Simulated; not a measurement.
**YSb in the rocksalt structure**

**What was measured.** A cell as deposited of cubic YSb (space group Fm-3m), temperature not stated, from the Crystallography Open Database (1970), has a = 6.165 Å and 29.28 Å³/atom.

Level of theory: DFT, PBE, scalar-relativistic, no spin polarisation; plane waves to 420 eV with PAW datasets, Γ-centred 10×10×10 mesh, 0.05 eV Gaussian smearing; PAW files: the program's generated set soft_2.

```cif
data_structure
_symmetry_space_group_name_H-M 'Fm-3m'
_symmetry_Int_Tables_number 225
_cell_length_a 6.2023
_cell_length_b 6.2023
_cell_length_c 6.2023
_cell_angle_alpha 90.000
_cell_angle_beta 90.000
_cell_angle_gamma 90.000
_cell_volume 238.59
loop_
_atom_site_label
_atom_site_type_symbol
_atom_site_symmetry_multiplicity
_atom_site_Wyckoff_symbol
_atom_site_fract_x
_atom_site_fract_y
_atom_site_fract_z
_atom_site_occupancy
Y1 Y 4 b 0.50000 0.00000 0.00000 1
Sb1 Sb 4 a 0.00000 0.00000 0.00000 1
```

The start was a prototype's sites filled with these elements; the Crystallography Open Database holds the compound in this structure.

The cell above was scaled in volume, its shape and atoms being fixed by the lattice's symmetry. Energies are counted from the cell above.

```json
{"V (Å³/atom)": "28.183", "ΔE (meV/atom)": "19.36", "P from the stress (GPa)": "3.87"}
{"V (Å³/atom)": "28.631", "ΔE (meV/atom)": "10.16", "P from the stress (GPa)": "2.73"}
{"V (Å³/atom)": "29.227", "ΔE (meV/atom)": "2.61", "P from the stress (GPa)": "1.33"}
{"V (Å³/atom)": "29.824", "ΔE (meV/atom)": "0.00", "P from the stress (GPa)": "0.07"}
{"V (Å³/atom)": "30.420", "ΔE (meV/atom)": "1.89", "P from the stress (GPa)": "-1.08"}
{"V (Å³/atom)": "31.017", "ΔE (meV/atom)": "7.86", "P from the stress (GPa)": "-2.11"}
{"V (Å³/atom)": "31.911", "ΔE (meV/atom)": "23.53", "P from the stress (GPa)": "-3.47"}
{"V (Å³/atom)": "32.806", "ΔE (meV/atom)": "46.25", "P from the stress (GPa)": "-4.65"}
```

Task: Do the energies and the pressures agree? Compare −ΔE/ΔV between neighbouring points (1 meV/Å³ = 0.1602 GPa) with the mean of their pressures.

Result: 
```tsv
interval (Å³/atom)	−ΔE/ΔV (GPa)	mean P (GPa)
28.18 to 28.63	3.3	3.3
28.63 to 29.23	2.0	2.0
29.23 to 29.82	0.7	0.7
29.82 to 30.42	-0.5	-0.5
30.42 to 31.02	-1.6	-1.6
31.02 to 31.91	-2.8	-2.8
31.91 to 32.81	-4.1	-4.1
```
They differ by 0.02 GPa at most.

Task: What do the two routes give for V0, B0 and B0′?

Result: A third-order Birch–Murnaghan fit of the energies: V0 = 29.86 Å³/atom, B0 = 60 GPa, B0′ = 4.1. A polynomial of P in ln V, with B = −dP/d ln V at P = 0: V0 = 29.86 Å³/atom, B0 = 60 GPa, B0′ = 4.0.

B0·V0 = 59.8 GPa × 29.86 Å³ = 11.15 eV/atom sets the scale: near the minimum ΔE ≈ ½ B0 V0 x², with x = V/V0 − 1, and a pressure of 0.6 GPa squeezes the volume by about 1 %. At the ends of the curve: x = −5.6 % predicts 17.6 meV/atom and the run gives 19.4; x = +9.9 % predicts 54.3 meV/atom and the run gives 46.3. Compression costs more and expansion less than the parabola says, since the crystal stiffens as it shrinks; B0′ measures that.

**Comparison.** The computed cell (6.202 Å, 29.82 Å³/atom) differs from the database's by +1.9 % in volume, about +0.6 % in length. PBE usually overestimates volumes by a few per cent.

Scalar-relativistic only: spin–orbit splittings of the heavy atoms' levels are missing. The run is a metal.

Time and hardware: 8 of the runs behind this (PBE single point; inputs of 2 atoms) took 1.3 to 10 s of wall time each (median 1.6 s), on 2 threads of Arm Neoverse V1. Launch command: `dft run input.yaml --threads 2 --pin off --max-ram 2662MiB --backend cpu --events-out ev --progress --plain --runs-dir out`. The hosts were shared, and the program was a development build.
